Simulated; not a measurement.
The system is GaGeTe.

```
Te Ge Ga
1.0
     2.03608    1.17553   12.00491
    -2.03608    1.17553   12.00491
     0.00000   -2.35107   12.00491
Te Ge Ga
2 2 2
Direct
  0.88637 0.88637 0.88637
  0.11363 0.11363 0.11363
  0.67776 0.67776 0.67776
  0.32224 0.32224 0.32224
  0.74541 0.74541 0.74541
  0.25459 0.25459 0.25459
```

The cell is a database's computed one.

Base run:

| Property | Result |
| --- | --- |
| Program | unnamed code |
| Functional | r2SCAN |
| Potentials or basis | built-in PAW |
| Cutoff | 500 eV (not typed: the program's choice for these potentials) |
| k mesh | 8 × 8 × 8 |
| Occupations | fermi-dirac, width 0.05 eV |
| Spin | no spin polarisation |

Its results: band gap on the k mesh 0.60 eV, direct; pressure -0.1 GPa; largest force 0.011 eV/Å.

Q: The run is repeated on the same cell with these changes: functional from r2SCAN to RPBE; cutoff from 500 eV (not typed: the program's choice for these potentials) to 420 eV (not typed: the program's choice for these potentials). What comes out?

A: Band gap on the k mesh 0.37 eV, direct; pressure 3.4 GPa; largest force 0.298 eV/Å.

r2SCAN gives the wider gap, since meta-GGAs in the generalised Kohn-Sham scheme recover part of the derivative discontinuity.

Caveats: spin-orbit coupling is left out, which moves the levels of the heavy elements; the PAW data sets come from PBE, with cores solved anew for the run's functional, which leaves a small shift of forces and pressure.

Wall-clock times with 6 atoms in the input: RPBE band structure, 18 s; r2SCAN band structure, 28 s. They ran on 2 threads of Intel Xeon 6975P-C (Granite Rapids). Launch command: `dft run input.yaml --threads 2 --pin off --max-ram 5632MiB --backend cpu --events-out ev --progress --plain --runs-dir out`. Each time covers all that its run computed. The hosts were shared with other jobs. The program was a development build.
